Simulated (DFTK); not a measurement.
A run of DFTK 0.8.2 is set up as follows.

Contents of run.jl:

```julia
using DFTK
using PseudoPotentialData
using Unitful, UnitfulAtomic
using LinearAlgebra, Printf
include("save.jl")
disable_threading()

# lattice vectors are the columns
lattice = austrip(1u"Å") * [           0.0        2.74365        2.74365;
                  2.74365            0.0        2.74365;
                  2.74365        2.74365            0.0]
symbols   = [:Y, :S]
positions = [[0.497945, 0.500903, 0.490317],
             [-0.009857, 0.010125, 0.004289]]
pseudopotentials = PseudoFamily("dojo.nc.sr.pbe.v0_4_1.standard.upf")
elements = Dict(s => ElementPsp(s, pseudopotentials) for s in unique(symbols))
atoms    = [elements[s] for s in symbols]

build_model(lattice, positions; symmetries=true) =
    model_DFT(lattice, atoms, positions;
              functionals=PBE(),
              temperature=austrip(0.05u"eV"),
              smearing=Smearing.FermiDirac(),
              symmetries)
Ecut  = 36.0  # hartree
kgrid = [8, 8, 8]
tol   = 1e-6
to_GPa = ustrip(uconvert(u"GPa", 1u"hartree/bohr^3"))

model = build_model(lattice, positions)
basis = PlaneWaveBasis(model; Ecut, kgrid)
display(basis)
scfres = self_consistent_field(basis;
                               tol,
                               nbandsalg=AdaptiveBands(model; n_bands_converge=13))
display(scfres.energies)
@printf "Fermi level: %.6f eV\n" ustrip(auconvert(u"eV", something(scfres.εF, NaN)))
forces = compute_forces_cart(scfres)
println("Forces (eV/Å)")
for (s, f) in zip(symbols, forces)
    @printf "%-3s %12.6f %12.6f %12.6f\n" s ustrip.(auconvert.(u"eV/Å", f))...
end
stress = compute_stresses_cart(scfres)
println("Stress (GPa)")
display(round.(stress * to_GPa; digits=4))
println("Levels at the first k-point (eV): ", round.(ustrip.(auconvert.(u"eV", scfres.eigenvalues[1][1:scfres.n_bands_converge])); digits=4))
save_scf!(scfres; forces, stress)
```

Potentials or basis: dojo.nc.sr.pbe.v0_4_1.standard.upf (PBE).

Command:

```sh
$ julia --threads=1 run.jl  # save.jl only writes the numbers to a file and isn't shown; printed stress counts tension as positive; times include loading and compiling
```

**Question.** What does it give for the pressure?

**Answer.** 2.6 GPa.

**Question.** Predict the band gap on the k mesh.

**Answer.** None (metal or under the smearing width).

**Question.** What does it give for the largest force?

**Answer.** 0.498 eV/Å.

Stress tensor (GPa, compression positive):
```
 2.95 -0.03 -0.01
-0.03  2.39  0.00
-0.01  0.00  2.35
```

Cost: a run of the PBE single point behind this (2 atoms in its input) took 20 min on one thread of Intel Xeon Platinum 8488C (Sapphire Rapids). The host was shared with other jobs.
